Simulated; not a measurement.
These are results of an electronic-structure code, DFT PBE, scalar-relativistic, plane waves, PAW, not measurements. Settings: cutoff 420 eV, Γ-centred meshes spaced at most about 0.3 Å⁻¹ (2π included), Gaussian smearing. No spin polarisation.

Temperature and zero-point effects are left out.

Two forms of Bi₂Se₃ were relaxed alike.

A. Space group P-3m1 (No. 164), trigonal, a = 4.185 Å, c = 10.686 Å. Around Bi lie 3 Se at 2.88 Å and 3 Se at 3.11 Å; around Se on a site of symmetry 3m lie 3 Bi at 2.88 Å; Se on a site of symmetry -3m has 6 Bi at 3.11 Å.

B. Space group P3m1 (No. 156), trigonal, a = 4.134 Å, c = 10.807 Å. Bi on its first site is surrounded by 3 Se at 2.89 Å and 3 Se at 3.18 Å; Bi on its second site has 3 Se at 2.87 Å and 3 Se at 3.11 Å; around Se on its first site lie 3 Bi at 2.87 Å; Se on its second site is surrounded by 3 Bi at 2.89 Å; Se on its third site is surrounded by 6 Bi at 3.11–3.18 Å.

Question: Which form is favoured at zero pressure, and by what margin per atom?

Answer: A is lower, by 69 meV/atom. A has space group P-3m1 (No. 164), 32.4 Å³/atom and a gap of 0.78 eV on its mesh; B has space group P3m1 (No. 156), 32.0 Å³/atom and a gap of 0.79 eV. Counting Se atoms around Bi (those within 1.25 times the shortest such distance or 1.15 times the sum of covalent radii; a plus sign parts nearer from farther groups; a slash parts the counts of unlike sites), A has Bi 6 and B has Bi 3+3/6. Both come from invented guesses. The lowest form computed isn't among them: it has the tetradymite type, space group R-3m (No. 166), 31.8 Å³/atom, is reached from a cell as deposited in COD and lies 1 meV/atom below the best shown.

No dispersion correction is applied, so the spacing and binding between layers, chains or molecules are poorly described (P-3m1, P3m1), and this can change margins and order among such cells. These runs have no spin–orbit coupling, which can matter for Bi. Kohn–Sham gaps at this level usually fall short of measured ones. The missing spin–orbit coupling can work the other way here. Cells relaxed within their symmetry can be saddle points. Some candidate types were left out of the draw beforehand, so a known form may be missing.

Form A lies well below B but is practically degenerate with the tetradymite type, the known structure of Bi₂Se₃. This suggests that A keeps the familiar Se–Bi–Se–Bi–Se layers and differs mainly in how they are stacked, which costs little because closed-shell Se faces Se across the gap. The much larger penalty for B probably arises inside the layer, where a changed arrangement of Se around one Bi would bring Se atoms closer together and lengthen its bonds to the central Se, to 3.18 Å. A different interlayer attraction could also account for part of the margin.

In both forms the outer Se, bound to three Bi, has shorter bonds than the central Se, which spreads its p-bonding over six. The nearly equal gaps show that the energy difference is not mirrored in the gap. Nor do they settle the topological character, since the band inversion known for tetradymite Bi₂Se₃ arises only when spin–orbit coupling reorders the Bi and Se p states.
